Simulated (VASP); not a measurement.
YF3:

```
CELL_PARAMETERS angstrom
6.38818 0.00000 0.00000
0.00000 6.85620 0.00000
0.00000 0.00000 4.35540
ATOMIC_POSITIONS crystal
Y 0.63083 0.75000 0.93670
Y 0.86917 0.25000 0.43670
Y 0.13083 0.75000 0.56330
Y 0.36917 0.25000 0.06330
F 0.16554 0.43706 0.38136
F 0.33446 0.56294 0.88136
F 0.66554 0.06294 0.11864
F 0.83446 0.93706 0.61864
F 0.52183 0.25000 0.58598
F 0.97817 0.75000 0.08598
F 0.02183 0.25000 0.91402
F 0.47817 0.75000 0.41402
F 0.16554 0.06294 0.38136
F 0.33446 0.93706 0.88136
F 0.66554 0.43706 0.11864
F 0.83446 0.56294 0.61864
```

The cell is a database's computed one.

Base run:

| Item | Value |
| --- | --- |
| Program | VASP 6.6.1 |
| Functional | r2SCAN |
| Potentials or basis | VASP PAW PBE potentials, release 64 (Y_sv, F) |
| Cutoff | 520 eV |
| k mesh | 3 × 3 × 5 |
| Occupations | fermi-dirac, width 0.02 eV |
| Spin | no spin polarisation |

Its results: band gap on the k mesh 8.71 eV, indirect (least direct gap 8.72 eV); pressure 0.2 GPa; largest force 0.017 eV/Å.

Question: The run is repeated on the same cell with these changes: functional from r2SCAN to PBE; further incar settings from LREAL = Auto; ALGO = Normal; EDIFF = 1e-08; NBANDS = 78 to LREAL = Auto; ALGO = Fast; EDIFF = 1e-08; NBANDS = 78. What comes out?

Answer: Band gap on the k mesh 7.93 eV, indirect (least direct gap 7.94 eV); pressure 4.0 GPa; largest force 0.031 eV/Å.

Caveats: an odd mesh through Γ misses points on the zone boundary, where band edges often lie; the PAW data sets were made with another functional, which shifts forces and pressure a little (some runs).

Of two timed runs behind this (inputs of 16 atoms), the shorter took 13 min of wall time and the longer 18 min, on one MPI rank of Intel Xeon Platinum 8488C (Sapphire Rapids). Launch command: `mpirun -np 1 vasp_std > vasp.out`. The hosts were shared with other jobs.
